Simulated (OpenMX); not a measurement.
# Hf (Fm-3m) in OpenMX: equation of state

Aim: energy against volume of Hf in PBE, for its equilibrium volume and stiffness.

All numbers are computed with OpenMX 3.8.5; they aren't measurements. Logs are shortened: lines on timing, memory, paths and dates and some standing lists are left out, and cuts for length are marked.

## 1. The structure

Symmetry: Fm-3m, No. 225, cubic system. Conventional cell: a = 4.440 Å, b = 4.440 Å, c = 4.440 Å, α = 90.00°, β = 90.00°, γ = 90.00°. Around Hf (site symmetry m-3m) lie 12 Hf at 3.14 Å.

This isn't the form of Hf at room conditions, which is hcp.

## 2. Single point, PBE, 21.44 Å³/atom (volume scaled by 0.98)

Contents of Hf.dat:

```
System.CurrrentDirectory             ./
System.Name                          Hf
DATA.PATH                            ./DFT_DATA13
level.of.stdout                      1
level.of.fileout                     0
Species.Number                       1
<Definition.of.Atomic.Species
  Hf  Hf7.0-s3p2d2f1         Hf_PBE13
Definition.of.Atomic.Species>

Atoms.Number                         1
Atoms.SpeciesAndCoordinates.Unit     FRAC
<Atoms.SpeciesAndCoordinates
    1  Hf    0.0000000000    0.0000000000    0.0000000000   6.000  6.000
Atoms.SpeciesAndCoordinates>

Atoms.UnitVectors.Unit               Ang
<Atoms.UnitVectors
     0.0000000000    2.2051002222    2.2051002222
     2.2051002222    0.0000000000    2.2051002222
     2.2051002222    2.2051002222    0.0000000000
Atoms.UnitVectors>

scf.XcType                           GGA-PBE
scf.SpinPolarization                 off
scf.ElectronicTemperature            580.226
scf.maxIter                          100
scf.EigenvalueSolver                 band
scf.Kgrid                            11 11 11
scf.Mixing.Type                      rmm-diisk
scf.Init.Mixing.Weight               0.05
scf.Min.Mixing.Weight                0.001
scf.Max.Mixing.Weight                0.3
scf.Mixing.History                   25
scf.Mixing.StartPulay                8
scf.criterion                        1.0e-8
MD.Type                              nomd
scf.Ngrid                            28 28 28
scf.energycutoff                     350.0
```

Potentials or basis: OpenMX 2013 PBE set, Hf7.0-s3p2d2f1, fixed grid of 28 × 28 × 28 points.

On the command line:

```bash
$ openmx Hf.dat -nt 1 > Hf.std
```

Hf.out:

```text
Required cutoff energy (Ryd) for 3D-grids = 334.2125
      Used cutoff energy (Ryd) for 3D-grids = 334.2125, 334.2125, 334.2125
  Num. of grids of a-, b-, and c-axes = 28, 28, 28

  Num.Grid1.    28
  Num.Grid2.    28
  Num.Grid3.    28

  Cell_Volume =    144.714317930338 (Bohr^3)
  GridVol     =      0.006592306757 (Bohr^3)
  Cell vectors (bohr) of the grid cell (gtv)
    gtv_a =  0.000000000000,  0.148822685618,  0.148822685618
    gtv_b =  0.148822685618,  0.000000000000,  0.148822685618
    gtv_c =  0.148822685618,  0.148822685618,  0.000000000000
    |gtv_a| =  0.210467060390
    |gtv_b| =  0.210467060390
    |gtv_c| =  0.210467060390

***********************************************************

***********************************************************
                  SCF history at MD= 1
***********************************************************

   SCF=   1  NormRD=  1.000000000000  Uele= -13.550406935920
   SCF=   2  NormRD=  0.275626422086  Uele= -13.566610223518
   SCF=   3  NormRD=  0.258393473922  Uele= -13.581856882592
   SCF=   4  NormRD=  0.169817531181  Uele= -13.660269529349
   SCF=   5  NormRD=  0.113409560707  Uele= -13.707521377540
   SCF=   6  NormRD=  0.076869883700  Uele= -13.735993164724
   SCF=   7  NormRD=  0.052767440309  Uele= -13.753156560755
   SCF=   8  NormRD=  0.036591608217  Uele= -13.763511913560
   SCF=   9  NormRD=  0.002240572573  Uele= -13.780350341813
   SCF=  10  NormRD=  0.000034193460  Uele= -13.779443222712
   SCF=  11  NormRD=  0.000003587275  Uele= -13.779452162763
   SCF=  12  NormRD=  0.000000482359  Uele= -13.779449668700
   SCF=  13  NormRD=  0.000000106539  Uele= -13.779449361231
   SCF=  14  NormRD=  0.000000016030  Uele= -13.779449319077
   SCF=  15  NormRD=  0.000000000876  Uele= -13.779449307405
   SCF=  16  NormRD=  0.000000000009  Uele= -13.779449306730

***********************************************************
        Total energy (Hartree) at MD = 1
***********************************************************

  Uele.        -13.779449306730

  Ukin.         14.961822285444
  UH0.        -609.627855368780
  UH1.           0.003425438655
  Una.         -17.975178950451
  Unl.          -1.581467424331
  Uxc0.         -5.868142667290
  Uxc1.         -5.868142667290
  Ucore.       572.182595326807
  Uhub.          0.000000000000
  Ucs.           0.000000000000
  Uzs.           0.000000000000
  Uzo.           0.000000000000
  Uef.           0.000000000000
  UvdW           0.000000000000
  Utot.        -53.772944027236

  Note:
[... 19 lines left out ...]
  (see also PRB 72, 045121(2005) for the energy contributions)

  Chemical potential (Hartree)      -0.192376948100

***********************************************************
           Eigenvalues (Hartree) of SCF KS-eq.
***********************************************************

   Chemical Potential (Hatree) =  -0.19237694809957
   Number of States            =  11.99999999999995
   Eigenvalues
              Up-spin           Down-spin

   kloop=0
   k1=  -0.45454 k2=  -0.45455 k3=  -0.45454

    1   -2.45618001218007  -2.45618001218007
    2   -1.31878052495942  -1.31878052495942
    3   -1.28857120990326  -1.28857120990326
    4   -1.28857118012117  -1.28857118012117
    5   -0.33214611526969  -0.33214611526969
    6   -0.16723650313969  -0.16723650313969
    7   -0.14849752574832  -0.14849752574832
    8   -0.14849748212097  -0.14849748212097
    9    0.04475250425479   0.04475250425479
   10    0.04475312441593   0.04475312441593
   11    0.17382272533581   0.17382272533581
   12    0.22041916656691   0.22041916656691
   13    0.44029445360045   0.44029445360045
   14    0.44029540238637   0.44029540238637
   [... 12 higher levels ...]

   kloop=1
   k1=  -0.45454 k2=  -0.45455 k3=  -0.36363

    1   -2.45623352521357  -2.45623352521357
    2   -1.31673943127377  -1.31673943127377
    3   -1.28986456466336  -1.28986456466336
    4   -1.28926002318171  -1.28926002318171
    5   -0.32489309081678  -0.32489309081678
    6   -0.18779156815442  -0.18779156815442
    7   -0.15520171754219  -0.15520171754219
    8   -0.13708635062620  -0.13708635062620
    9    0.03316158438309   0.03316158438309
   10    0.04915484420533   0.04915484420533
   11    0.17857723370453   0.17857723370453
   12    0.25554791602207   0.25554791602207
   13    0.42875074579272   0.42875074579272
   14    0.47443364530750   0.47443364530750
   [... 12 higher levels ...]

   [... 663 further k-points ...]

   kloop=665
   k1=   0.00000 k2=  -0.00000 k3=   0.00000

    1   -2.45918866279643  -2.45918866279643
    2   -1.28377471926598  -1.28377471926598
    3   -1.28369338125622  -1.28369338125622
    4   -1.28369334972550  -1.28369334972550
    5   -0.46136283323175  -0.46136283323175
    6   -0.14079403644997  -0.14079403644997
    7   -0.13999153619358  -0.13999153619358
    8   -0.13999151576288  -0.13999151576288
    9   -0.03204824379343  -0.03204824379343
   10   -0.03204821134711  -0.03204821134711
   11    0.21032166378426   0.21032166378426
   12    0.41534818727456   0.41534818727456
   13    0.41604439201409   0.41604439201409
   14    0.41604443222548   0.41604443222548
   [... 12 higher levels ...]

***********************************************************
                   Mulliken populations
***********************************************************

  Total spin moment (muB)   0.000000000

                    Up spin      Down spin     Sum           Diff
      1   Hf      6.000000000  6.000000000  12.000000000   0.000000000

 Sum of MulP: up   =     6.00000 down          =     6.00000
              total=    12.00000 ideal(neutral)=    12.00000

  Decomposed Mulliken populations

    1   Hf          Up spin      Down spin     Sum           Diff
            multiple
  s           0    1.000837969  1.000837969   2.001675938   0.000000000
   sum over m      1.000837969  1.000837969   2.001675938   0.000000000
  s           1    0.382771244  0.382771244   0.765542489   0.000000000
   sum over m      0.382771244  0.382771244   0.765542489   0.000000000
  s           2    0.008362361  0.008362361   0.016724721   0.000000000
   sum over m      0.008362361  0.008362361   0.016724721   0.000000000
   sum over m+mul  1.391971574  1.391971574   2.783943147   0.000000000
  px          0    0.997073818  0.997073818   1.994147637   0.000000000
  py          0    0.997073817  0.997073817   1.994147634   0.000000000
  pz          0    0.997073799  0.997073799   1.994147597   0.000000000
   sum over m      2.991221434  2.991221434   5.982442868   0.000000000
  px          1    0.106463840  0.106463840   0.212927680   0.000000000
  py          1    0.106463692  0.106463692   0.212927384   0.000000000
  pz          1    0.106463628  0.106463628   0.212927257   0.000000000
   sum over m      0.319391161  0.319391161   0.638782321   0.000000000
   sum over m+mul  3.310612595  3.310612595   6.621225189   0.000000000
  d3z^2-r^2   0    0.218100677  0.218100677   0.436201353   0.000000000
  dx^2-y^2    0    0.218101280  0.218101280   0.436202560   0.000000000
  dxy         0    0.276422635  0.276422635   0.552845270   0.000000000
  dxz         0    0.276422619  0.276422619   0.552845237   0.000000000
  dyz         0    0.276423785  0.276423785   0.552847570   0.000000000
   sum over m      1.265470996  1.265470996   2.530941991   0.000000000
  d3z^2-r^2   1   -0.012513783 -0.012513783  -0.025027567   0.000000000
  dx^2-y^2    1   -0.012513820 -0.012513820  -0.025027640   0.000000000
  dxy         1   -0.009501508 -0.009501508  -0.019003016   0.000000000
  dxz         1   -0.009501519 -0.009501519  -0.019003038   0.000000000
  dyz         1   -0.009501524 -0.009501524  -0.019003047   0.000000000
   sum over m     -0.053532154 -0.053532154  -0.107064308   0.000000000
   sum over m+mul  1.211938842  1.211938842   2.423877684   0.000000000
  f5z^2-3r^2  0    0.014989023  0.014989023   0.029978046   0.000000000
  f5xz^2-xr^2 0    0.008476724  0.008476724   0.016953447   0.000000000
  f5yz^2-yr^2 0    0.008476724  0.008476724   0.016953448   0.000000000
  fzx^2-zy^2  0    0.004569344  0.004569344   0.009138687   0.000000000
  fxyz        0    0.026801813  0.026801813   0.053603627   0.000000000
  fx^3-3*xy^2 0    0.011081676  0.011081676   0.022163353   0.000000000
  f3yx^2-y^3  0    0.011081686  0.011081686   0.022163372   0.000000000
   sum over m      0.085476990  0.085476990   0.170953979   0.000000000
   sum over m+mul  0.085476990  0.085476990   0.170953979   0.000000000

***********************************************************
       xyz-coordinates (Ang) and forces (Hartree/Bohr)
***********************************************************

<coordinates.forces
  1
    1    Hf     0.00000   0.00000   0.00000  -0.000000000001  0.000000000000  0.000000000000
coordinates.forces>

***********************************************************
       Fractional coordinates of the final structure
***********************************************************

     1     Hf     0.00000000000000   0.00000000000000   0.00000000000000
```

Hf.std:

```text
*******************************************************
 Welcome to OpenMX   Ver. 3.8.5
 Copyright (C), 2002-2014, T. Ozaki
 OpenMX comes with ABSOLUTELY NO WARRANTY.
 This is free software, and you are welcome to
 redistribute it under the constitution of the GNU-GPL.
*******************************************************
[... 190 lines left out ...]
  Uzs   =       0.000000000000
  Uzo   =       0.000000000000
  Uef   =       0.000000000000
  UvdW  =       0.000000000000
  Utot  =     -53.772944027236

*******************************************************
             MD or geometry opt. at MD = 1
*******************************************************

outputting data on grids to files...

The calculation was normally finished.
```

Wall time 55 s (1 thread of Arm Neoverse V1, shared host); peak memory 0.45 GiB.

Results:

```yaml
Free_energy: -1463.2440 eV
Band_gap_on_the_k_mesh: none (metal or under the smearing width)
```

Caveat: the basis of atomic orbitals isn't converged, which shifts pressures, moduli and gaps.

## 3. Single point, PBE, 22.32 Å³/atom (volume scaled by 1.02)

Changes to Hf.dat since step 2:

```diff
@@ -18,5 +18,5 @@
 <Atoms.UnitVectors
-     0.0000000000    2.2051002222    2.2051002222
-     2.2051002222    0.0000000000    2.2051002222
-     2.2051002222    2.2051002222    0.0000000000
+     0.0000000000    2.2347024152    2.2347024152
+     2.2347024152    0.0000000000    2.2347024152
+     2.2347024152    2.2347024152    0.0000000000
 Atoms.UnitVectors>
```

Potentials or basis: OpenMX 2013 PBE set, Hf7.0-s3p2d2f1, fixed grid of 28 × 28 × 28 points.

On the command line:

```bash
$ openmx Hf.dat -nt 1 > Hf.std
```

Wall time 55 s (1 thread of Arm Neoverse V1, shared host); peak memory 0.45 GiB.

It converged, with:

```yaml
Free_energy: -1463.2585 eV
Band_gap_on_the_k_mesh: none (metal or under the smearing width)
```

Caveat: the basis of atomic orbitals isn't converged, which shifts pressures, moduli and gaps.

## 4. Single point, PBE, 21.01 Å³/atom (volume scaled by 0.96)

Changes to Hf.dat since step 3:

```diff
@@ -18,5 +18,5 @@
 <Atoms.UnitVectors
-     0.0000000000    2.2347024152    2.2347024152
-     2.2347024152    0.0000000000    2.2347024152
-     2.2347024152    2.2347024152    0.0000000000
+     0.0000000000    2.1899963220    2.1899963220
+     2.1899963220    0.0000000000    2.1899963220
+     2.1899963220    2.1899963220    0.0000000000
 Atoms.UnitVectors>
```

On the command line:

```bash
$ openmx Hf.dat -nt 1 > Hf.std
```

Wall time 56 s (1 thread of Arm Neoverse V1, shared host); peak memory 0.46 GiB.

It converged, with:

- Free energy: -1463.2268 eV
- Band gap on the k mesh: none (metal or under the smearing width)

Caveat: the basis of atomic orbitals isn't converged, which shifts pressures, moduli and gaps.

## 5. Single point, PBE, 22.76 Å³/atom (volume scaled by 1.04)

Changes to Hf.dat since step 4:

```diff
@@ -18,5 +18,5 @@
 <Atoms.UnitVectors
-     0.0000000000    2.1899963220    2.1899963220
-     2.1899963220    0.0000000000    2.1899963220
-     2.1899963220    2.1899963220    0.0000000000
+     0.0000000000    2.2492138765    2.2492138765
+     2.2492138765    0.0000000000    2.2492138765
+     2.2492138765    2.2492138765    0.0000000000
 Atoms.UnitVectors>
```

On the command line:

```bash
$ openmx Hf.dat -nt 1 > Hf.std
```

Run time: 54 s. Hardware: 1 thread of Arm Neoverse V1, shared host; peak memory 0.44 GiB.

The run converged. Its results:

```yaml
Free_energy: -1463.2571 eV
Band_gap_on_the_k_mesh: none (metal or under the smearing width)
```

Caveat: the basis of atomic orbitals isn't converged, which shifts pressures, moduli and gaps.

## 6. Single point, PBE, 20.57 Å³/atom (volume scaled by 0.94)

Changes to Hf.dat since step 5:

```diff
@@ -18,5 +18,5 @@
 <Atoms.UnitVectors
-     0.0000000000    2.2492138765    2.2492138765
-     2.2492138765    0.0000000000    2.2492138765
-     2.2492138765    2.2492138765    0.0000000000
+     0.0000000000    2.1746811613    2.1746811613
+     2.1746811613    0.0000000000    2.1746811613
+     2.1746811613    2.1746811613    0.0000000000
 Atoms.UnitVectors>
```

Potentials or basis: OpenMX 2013 PBE set, Hf7.0-s3p2d2f1, fixed grid of 28 × 28 × 28 points.

On the command line:

```bash
$ openmx Hf.dat -nt 1 > Hf.std
```

Run time: 57 s. Hardware: 1 thread of Arm Neoverse V1, shared host; peak memory 0.46 GiB.

It converged, with:

- Free energy: -1463.2019 eV
- Band gap on the k mesh: none (metal or under the smearing width)

Caveat: the basis of atomic orbitals isn't converged, which shifts pressures, moduli and gaps.

(Continued in part 2 of 2.)
